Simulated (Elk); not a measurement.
Set up this calculation in Elk 11.2.3 (patched build), as the native input.

- Task: single point
- Functional: PBE
- Potentials or basis: APW+lo
- rgkmax: 8
- k mesh: 6 × 6 × 1
- Occupations: fermi-dirac, width 0.05 eV
- Spin: no spin polarisation
- tasks: [0, 33, 43, 53]
- Muffin-tin radii: Zr 2.6 bohr
- gmaxvr: 14
- lmaxapw: 9
- lmaxo: 8
- nrmtscf: 1.5
- nempty: 8
- epspot: 1e-06
- epsengy: 1e-05
- maxscl: 120
- tforce: yes
- tshift: no

Slab: Zr, a slab with vacuum.

```
Zr
1.0
     3.23200    0.00000    0.00000
    -1.61600    2.79899    0.00000
     0.00000    0.00000   27.86750
Zr
6
Direct
  0.66667 0.33333 0.26913
  0.33333 0.66667 0.36148
  0.66667 0.33333 0.45383
  0.33333 0.66667 0.54617
  0.66667 0.33333 0.63852
  0.33333 0.66667 0.73087
```

The cell isn't the ideal one: the (0 0 1) slab of Zr, cut from the database cell, not relaxed.

One way to write it, as run:

elk.in

```
tasks
  0
  33
  43
  53

xctype
  20

rgkmax
  8.0

gmaxvr
  14.0

lmaxapw
  9

lmaxo
  8

nrmtscf
  1.5

nempty
  8

epspot
  1e-06

epsengy
  1e-05

maxscl
  120

stype
  3

swidth
  0.001837466

tforce
  .true.

plot3d
  0 0 0
  1 0 0
  0 1 0
  0 0 1
  12 12 100

tshift
  .false.

sppath
  './'

avec
  6.10759147573 0.00000000000 0.00000000000
  -3.05379573803 5.28932937391 0.00000000000
  0.00000000000 0.00000000000 52.66194277801

atoms
  1
  'Zr.in'
  6
  0.6666666667 0.3333333334 0.2691307078   0.000 0.000 0.000
  0.3333333333 0.6666666666 0.3614784247   0.000 0.000 0.000
  0.6666666667 0.3333333334 0.4538261416   0.000 0.000 0.000
  0.3333333333 0.6666666666 0.5461738584   0.000 0.000 0.000
  0.6666666667 0.3333333334 0.6385215753   0.000 0.000 0.000
  0.3333333333 0.6666666666 0.7308692922   0.000 0.000 0.000

ngridk
  6 6 1
```

Zr.in

```
 'Zr'                                       : spsymb
 'zirconium'                                : spname
  -40.0000                                  : spzn
   166291.1793                              : spmass
  0.316228E-06    2.6000    45.9575    600    : rminsp, rmt, rmaxsp, nrmt
  14                                        : nstsp
   1   0   1   2.00000  T                   : nsp, lsp, ksp, occsp, spcore
   2   0   1   2.00000  T
   2   1   1   2.00000  T
   2   1   2   4.00000  T
   3   0   1   2.00000  T
   3   1   1   2.00000  T
   3   1   2   4.00000  T
   3   2   2   4.00000  T
   3   2   3   6.00000  T
   4   0   1   2.00000  F
   4   1   1   2.00000  F
   4   1   2   4.00000  F
   4   2   2   2.00000  F
   5   0   1   2.00000  F
   1                                        : apword
    0.1500   0  F                           : apwe0, apwdm, apwve
   0                                        : nlx
   5                                        : nlorb
   0   2                                    : lorbl, lorbord
    0.1500   0  F                           : lorbe0, lorbdm, lorbve
    0.1500   1  F
   1   2                                    : lorbl, lorbord
    0.1500   0  F                           : lorbe0, lorbdm, lorbve
    0.1500   1  F
   2   2                                    : lorbl, lorbord
    0.1500   0  F                           : lorbe0, lorbdm, lorbve
    0.1500   1  F
   0   2                                    : lorbl, lorbord
    0.1500   0  F                           : lorbe0, lorbdm, lorbve
   -2.0002   0  T
   1   2                                    : lorbl, lorbord
    0.1500   0  F                           : lorbe0, lorbdm, lorbve
   -1.1708   0  T
```

Potentials or basis: APW+lo.

Run with:

```console
$ OMP_NUM_THREADS=8 elk
```

Results of the run:

```
Largest force                        : 0.520 eV/Å
Band gap on the k mesh               : none (metal or under the smearing width)
Work function                        : 4.20 eV
Density of states at the Fermi level : 11.91 states/eV per cell
```

Caveat: the k mesh is coarse (spacing up to 0.37 Å⁻¹), so the values aren't converged; levels beside a vacuum are less certain in this program; with lmaxo under 10 this program's forces and energies of distorted or low-symmetry cells aren't converged; forces at this basis size can be off by some per cent.

Run time: 51 s on 8 threads of Arm Neoverse V2, on a shared host, peak memory 0.82 GiB.
